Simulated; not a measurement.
87Sr nuclear quadrupole resonance in SrLiGaF6

Cell: a Materials Project structure (computed, not necessarily an observed phase), taken as it stands.

Space group P-31c (No. 163); a = 5.2319, c = 10.4680 Å, γ = 120.00°.

```
site  Wyckoff  site symmetry       x       y       z
  Li       2d            3.2  0.3333  0.6667  0.7500
  Sr       2b           -3..  0.0000  0.0000  0.5000
  Ga       2c            3.2  0.6667  0.3333  0.7500
   F      12i              1  0.6411  0.0189  0.6453
```

One atom of each set is listed.

Computed with an electronic-structure code: DFT, r2SCAN, plane waves and PAW, scalar-relativistic, 500 eV cutoff, Γ-centred 5×5×3 k-points, Fermi–Dirac smearing 0.02 eV.

87Sr: I = 9/2, Q = 305.0 mb (year-2017 value). Static lattice, zero field.

(1) The simulated lines lie at 0.979, 1.96, 2.94, 3.92 MHz. What are |C_Q|, η and |V_zz| at Sr?

Answers

(1) For I = 9/2 and η = 0 the lines are |C_Q|/24 times 1, 2, 3 and 4; η shifts the lowest up most. Here |C_Q| = 23.5 MHz, η = 0.00 and |V_zz| = 3.19 × 10²¹ V/m². The calculation gives V_zz negative; the lines don't show the sign. The site has 6 F at 2.46 Å.

An axis of threefold or higher order runs through Sr, so V_zz lies along it and η is zero.

The largest force is 0.4 eV/Å, so the atoms aren't at the calculated equilibrium and relaxing them would move these values. Without spin–orbit coupling (the program notes it for Sr) the gradients can shift by some per cent, and by up to a factor of two, as the program warns.

Timing: the run behind this (18 atoms in its input) took 44 s on one thread of Intel Xeon Platinum 8259CL (Skylake/Cascade Lake), with a peak memory of 1.2 GiB. Command: `dft run input.yaml --threads 1 --pin off --max-ram 2560MiB --backend cpu --events-out ev --progress --plain --runs-dir out`. The host was shared, and the program was a development build.
